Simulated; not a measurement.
# In2HgS4: a short molecular-dynamics run, part 2 of 2

A trajectory of In2HgS4, a database structure with 14 atoms that was not relaxed first: 20 steps of 1 fs at constant energy, with velocities drawn for 2000 K.

DFT PBE, plane waves, PAW, scalar-relativistic, no spin polarisation.

## Step 5: Positions and forces

Extended XYZ, with forces in eV/Å:

```xyz
14
Lattice="0.000 5.428 5.428 5.428 0.000 5.428 5.428 5.428 0.000" Properties=species:S:1:pos:R:3:forces:R:3 pbc="T T T" time_fs=3.0 T=1967 dE=0.0551
Hg    0.007   -0.015    0.002    0.004    0.091   -0.007
Hg    2.708    2.713    2.711    0.015    0.012   -0.035
In    6.794    6.801    6.769   -0.290    0.078    0.095
In    6.787    4.063    4.061   -0.213    0.253    0.191
In    4.088    4.057    6.802   -0.042    0.151   -0.121
In    4.079    6.794    4.071   -0.346   -0.188    0.062
S     4.196    4.191    4.218   -0.397   -0.361   -0.492
S     9.332    6.924    6.940    0.758   -0.611   -0.647
S     6.600    6.675    4.209    0.827    0.297   -0.575
S     6.945    9.372    6.920   -0.614    0.542   -0.510
S     4.186    6.647    6.634   -0.423    0.507    0.605
S     9.353    9.357    9.370    0.512    0.646    0.556
S     6.626    4.254    6.670    0.671   -0.706    0.336
S     6.907    6.954    9.357   -0.462   -0.711    0.543
14
Lattice="0.000 5.428 5.428 5.428 0.000 5.428 5.428 5.428 0.000" Properties=species:S:1:pos:R:3:forces:R:3 pbc="T T T" time_fs=6.0 T=1902 dE=0.1642
Hg    0.014   -0.031    0.004    0.008    0.178   -0.022
Hg    2.702    2.712    2.709    0.028    0.021   -0.073
In    6.803    6.817    6.753   -0.570    0.164    0.178
In    6.789    4.055    4.050   -0.412    0.498    0.348
In    4.104    4.043    6.819   -0.101    0.287   -0.237
In    4.087    6.802    4.072   -0.735   -0.356    0.122
S     4.179    4.168    4.222   -0.248   -0.183   -0.429
S     9.309    6.919    6.953    0.971   -0.658   -0.728
S     6.559    6.707    4.204    1.163    0.083   -0.589
S     6.962    9.388    6.912   -0.666    0.528   -0.464
S     4.159    6.651    6.625   -0.316    0.462    0.653
S     9.349    9.358    9.383    0.470    0.735    0.555
S     6.610    4.294    6.698    0.793   -0.865    0.156
S     6.886    6.979    9.357   -0.385   -0.895    0.530
14
Lattice="0.000 5.428 5.428 5.428 0.000 5.428 5.428 5.428 0.000" Properties=species:S:1:pos:R:3:forces:R:3 pbc="T T T" time_fs=9.0 T=1811 dE=0.3184
Hg    0.021   -0.046    0.007    0.011    0.265   -0.044
Hg    2.696    2.712    2.706    0.039    0.028   -0.112
In    6.811    6.834    6.737   -0.836    0.255    0.246
In    6.790    4.048    4.040   -0.590    0.729    0.470
In    4.121    4.029    6.836   -0.172    0.404   -0.346
In    4.095    6.810    4.072   -1.162   -0.503    0.178
S     4.161    4.145    4.225   -0.091   -0.002   -0.345
S     9.288    6.913    6.964    1.164   -0.674   -0.775
S     6.521    6.739    4.197    1.529   -0.105   -0.573
S     6.977    9.405    6.903   -0.684    0.485   -0.392
S     4.131    6.656    6.618   -0.208    0.398    0.674
S     9.347    9.361    9.398    0.407    0.795    0.527
S     6.596    4.332    6.725    0.895   -1.000   -0.005
S     6.865    7.002    9.358   -0.301   -1.075    0.495
14
Lattice="0.000 5.428 5.428 5.428 0.000 5.428 5.428 5.428 0.000" Properties=species:S:1:pos:R:3:forces:R:3 pbc="T T T" time_fs=11.0 T=1738 dE=0.4400
Hg    0.026   -0.056    0.008    0.010    0.324   -0.060
Hg    2.692    2.711    2.704    0.044    0.032   -0.139
In    6.816    6.844    6.726   -1.000    0.315    0.283
In    6.791    4.043    4.033   -0.694    0.871    0.533
In    4.132    4.019    6.847   -0.226    0.470   -0.413
In    4.099    6.816    4.072   -1.458   -0.590    0.215
S     4.149    4.130    4.227    0.015    0.119   -0.279
S     9.276    6.908    6.970    1.278   -0.668   -0.788
S     6.498    6.760    4.192    1.781   -0.215   -0.547
S     6.987    9.417    6.897   -0.677    0.441   -0.329
S     4.112    6.660    6.614   -0.134    0.348    0.671
S     9.346    9.364    9.409    0.352    0.816    0.494
S     6.588    4.356    6.744    0.950   -1.075   -0.099
S     6.850    7.016    9.360   -0.242   -1.189    0.460
14
Lattice="0.000 5.428 5.428 5.428 0.000 5.428 5.428 5.428 0.000" Properties=species:S:1:pos:R:3:forces:R:3 pbc="T T T" time_fs=14.0 T=1619 dE=0.6399
Hg    0.033   -0.071    0.010    0.004    0.415   -0.089
Hg    2.686    2.710    2.701    0.050    0.041   -0.180
In    6.823    6.861    6.711   -1.221    0.399    0.326
In    6.792    4.037    4.024   -0.826    1.064    0.603
In    4.148    4.006    6.863   -0.310    0.552   -0.504
In    4.105    6.823    4.073   -1.902   -0.704    0.268
S     4.131    4.108    4.229    0.175    0.300   -0.169
S     9.260    6.899    6.977    1.422   -0.637   -0.782
S     6.467    6.791    4.182    2.145   -0.360   -0.489
S     6.999    9.436    6.886   -0.636    0.350   -0.215
S     4.083    6.667    6.610   -0.017    0.261    0.641
S     9.345    9.371    9.426    0.253    0.818    0.420
S     6.579    4.389    6.771    1.011   -1.160   -0.224
S     6.827    7.034    9.363   -0.149   -1.338    0.393
14
Lattice="0.000 5.428 5.428 5.428 0.000 5.428 5.428 5.428 0.000" Properties=species:S:1:pos:R:3:forces:R:3 pbc="T T T" time_fs=17.0 T=1497 dE=0.8460
Hg    0.039   -0.086    0.012   -0.009    0.511   -0.120
Hg    2.680    2.709    2.699    0.053    0.055   -0.220
In    6.829    6.878    6.695   -1.404    0.471    0.359
In    6.792    4.032    4.015   -0.927    1.223    0.648
In    4.164    3.993    6.879   -0.394    0.612   -0.583
In    4.110    6.830    4.074   -2.311   -0.799    0.321
S     4.114    4.086    4.230    0.332    0.475   -0.051
S     9.249    6.888    6.982    1.525   -0.581   -0.749
S     6.442    6.821    4.172    2.457   -0.482   -0.412
S     7.010    9.456    6.875   -0.560    0.231   -0.076
S     4.054    6.675    6.608    0.109    0.163    0.581
S     9.346    9.379    9.444    0.135    0.783    0.321
S     6.572    4.418    6.798    1.045   -1.211   -0.330
S     6.803    7.048    9.368   -0.051   -1.452    0.312
14
Lattice="0.000 5.428 5.428 5.428 0.000 5.428 5.428 5.428 0.000" Properties=species:S:1:pos:R:3:forces:R:3 pbc="T T T" time_fs=20.0 T=1380 dE=1.0424
Hg    0.046   -0.100    0.014   -0.031    0.613   -0.153
Hg    2.675    2.709    2.696    0.056    0.078   -0.259
In    6.834    6.895    6.680   -1.540    0.524    0.386
In    6.791    4.027    4.006   -1.002    1.341    0.673
In    4.180    3.980    6.895   -0.471    0.653   -0.649
In    4.112    6.837    4.075   -2.646   -0.876    0.374
S     4.097    4.065    4.231    0.483    0.642    0.070
S     9.241    6.876    6.984    1.579   -0.504   -0.695
S     6.424    6.850    4.160    2.673   -0.587   -0.320
S     7.019    9.477    6.863   -0.453    0.089    0.083
S     4.025    6.683    6.607    0.246    0.057    0.493
S     9.346    9.390    9.464    0.002    0.711    0.198
S     6.568    4.445    6.824    1.053   -1.225   -0.420
S     6.780    7.059    9.373    0.052   -1.517    0.220
```

## Step 6: Summary of results

The summary covers parts 1 to 2.

| quantity | value |
| --- | --- |
| length | 20 steps of 1 fs |
| temperature, first and last step | 2000 and 1380 K |
| temperature, second half | mean 1578 K, from 1380 to 1775 K |
| potential energy, second half | +51 meV/atom from the start |
| largest change of the total energy | 0.04 meV/atom |
| mean square displacement, second half | S 0.028, In 0.010, Hg 0.004 Å² |

**Reading.** The temperature starts at 2000 K and averages 1578 K in the second half, where it still falls, from 1775 to 1380 K. The total energy strays from its start by at most 0.04 meV/atom, under 0.1 % of the mean kinetic energy, which is good for a step of 1 fs. No atom gets farther than 0.31 Å from its start, with the drift of the whole removed, against a typical distance of 2.6 Å between sites at the start. Averages from a run of 20 fs with 14 atoms are rough.

Cost: the run behind this (14 atoms in its input) took 22 min on 2 threads (processor not recorded). Command: `dft run input.yaml --threads 2 --pin off --max-ram 2560MiB --backend cpu --events-out ev --progress --plain --runs-dir out`. The program was a development build.
